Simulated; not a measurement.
## NbAs2 under pressure: fit and missing row

NbAs2, C2/m, a = 9.435 Å, b = 3.411 Å, c = 7.868 Å, β = 119.4°. The structure is a COD entry; whether it is the stable form wasn't checked. The program: PBE, PAW, 420 eV, Γ-centred 12×12×6 mesh on 6 atoms, Gaussian smearing 0.10 eV; no spin polarisation. Cell and atoms are relaxed at each pressure, and no other structure is tried, so the rows at high pressure may lie past a change of phase.

```
V (Å³/atom) P (GPa)
     14.001    60.00
     15.530    30.02
          ?    15.04
     17.359     8.02
     17.958     3.02
     18.380     0.00
     18.857    -3.00
```

Question: Take V0 = 18.380 Å³/atom, fit the third-order Birch–Murnaghan form to the other rows, and predict the missing volume.

Answer: With the Eulerian strain f = ½[(V0/V)^(2/3) − 1] and y = P/[3f(1 + 2f)^(5/2)], the form is the line y = B0 + 1.5 B0 (B0′ − 4) f. Rows (f, y): 0.09946, 127.8; 0.05944, 127.1; 0.01942, 125.2; 0.00780, 124.2; -0.00847, 123.2. Means f = 0.03553, y = 125.50; Σ(Δf)² = 0.007623, ΣΔfΔy = 0.3274; the slope is their ratio. y = 124.0 + 42.94 f GPa, so B0 = 124.0 GPa and B0′ = 4 + 2 × (42.94)/(3 × 124.0) = 4.23. P = 15.04 GPa is met at f = 0.03391 (y = 125.46), so V = V0 (1 + 2f)^(−3/2) = 16.657 Å³/atom. The run gave 16.663 Å³/atom, so the fit is 0.006 Å³/atom too low, within twice the rms miss on the fitted rows (0.006 Å³/atom).

Run times: 6 of the runs behind this (inputs of 6 atoms) took 2.7 to 3.9 min of wall time each (median 3.2 min), on one thread of Intel Xeon 6975P-C (Granite Rapids). Launch command: `dft run input.yaml --threads 1 --pin off --max-ram 2560MiB --backend cpu --events-out ev --progress --plain --runs-dir out`. The hosts were shared with other jobs. The program was a development build.
